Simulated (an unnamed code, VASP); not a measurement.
## SiC (Moissanite 3C): VASP beside the unnamed code

INCAR

```
  PREC = Accurate
  ENCUT = 600
  EDIFF = 1E-6
  ISMEAR = -1
  SIGMA = 0.05
  LREAL = F
  LASPH = T
  NELM = 60
  ALGO = Normal
  ISIF = 3
  LWAVE = F
  LCHARG = F
  GGA = RP
  IVDW = 13
  IBRION = 2
  NSW = 40
  EDIFFG = -0.01
```

The input KPOINTS:

```
regular mesh
0
Gamma
  10 10 10
```

File POSCAR:

```
SiC
1.0
    0.0000000000      2.1790000000      2.1790000000
    2.1790000000      0.0000000000      2.1790000000
    2.1790000000      2.1790000000      0.0000000000
Si C
1 1
Direct
    0.0000000000      0.0000000000      0.0000000000
    0.7500000000      0.7500000000      0.7500000000
```

input.yaml

```yaml
crystal:
  lattice:
    - [0.0, 2.179, 2.179]
    - [2.179, 0.0, 2.179]
    - [2.179, 2.179, 0.0]
  atoms:
    - { symbol: Si, position: [0.0, 0.0, 0.0] }
    - { symbol: C, position: [0.75, 0.75, 0.75] }
hamiltonian:
  xc: rpbe
  pseudopotentials: { kind: paw }
  dispersion: d4
kpoints:
  mp_grid: { grid: [10, 10, 10] }
scf:
  occupations: { method: fermi_dirac, width: 0.05 }
output:
  forces: true
  stress: true
  eigenvalues: true
  write_density: true
  write_potential: true
  elf: true
  volumetric_format: npy
relax:
  f_tol: 0.01
  max_steps: 40
  cell: { stress_tol: 0.05 }
```

Alike in both runs: task relaxation of cell and atoms; functional RPBE; dispersion D4; k mesh 10 × 10 × 10; occupations fermi-dirac, width 0.05 eV; no spin polarisation.

|  | VASP | unnamed code |
| --- | --- | --- |
| version | VASP 6.6.1 | unnamed code |
| potentials or method | VASP PAW PBE potentials, release 64 (Si, C) | unnamed-code PAW |
| plane-wave cutoff (eV) | 600 | 420 |
| valence electrons in the cell | 8 | 8 |

```csv
,VASP,unnamed code,unnamed code less VASP
"gap on the k mesh at the Fermi level, each at its own relaxed structure (eV)",1.35,1.35,+0.009
relaxed volume (Å³/atom),10.14,10.18,+0.035
relaxed cell length with the largest relative difference (Å),3.061,3.065,+0.0036
energy change over the relaxation (meV/atom),-3,-2,+0.9
```

Caveats: the PAW data sets were made with another functional, which shifts forces and pressure a little (VASP); the plane-wave basis is chosen anew once the cell has moved, so the energies of steps on either side of that aren't comparable (unnamed code); the PAW data sets come from PBE, with cores solved anew for the run's functional, which leaves a small shift of forces and pressure (unnamed code). A k mesh can miss the band edges.

Time and hardware:

- unnamed code: 4.2 s of wall time on 2 threads of an Intel Xeon at 2.7 GHz, started by `dft run input.yaml --threads 2 --pin off --max-ram 5632MiB --backend cpu --events-out ev --progress --plain --runs-dir out`.

Each run was timed once on a host shared with other jobs, which can slow it. The unnamed code's time covers its whole relaxation, of 4 steps. The unnamed code was a development build. These times show the scale of the cost.
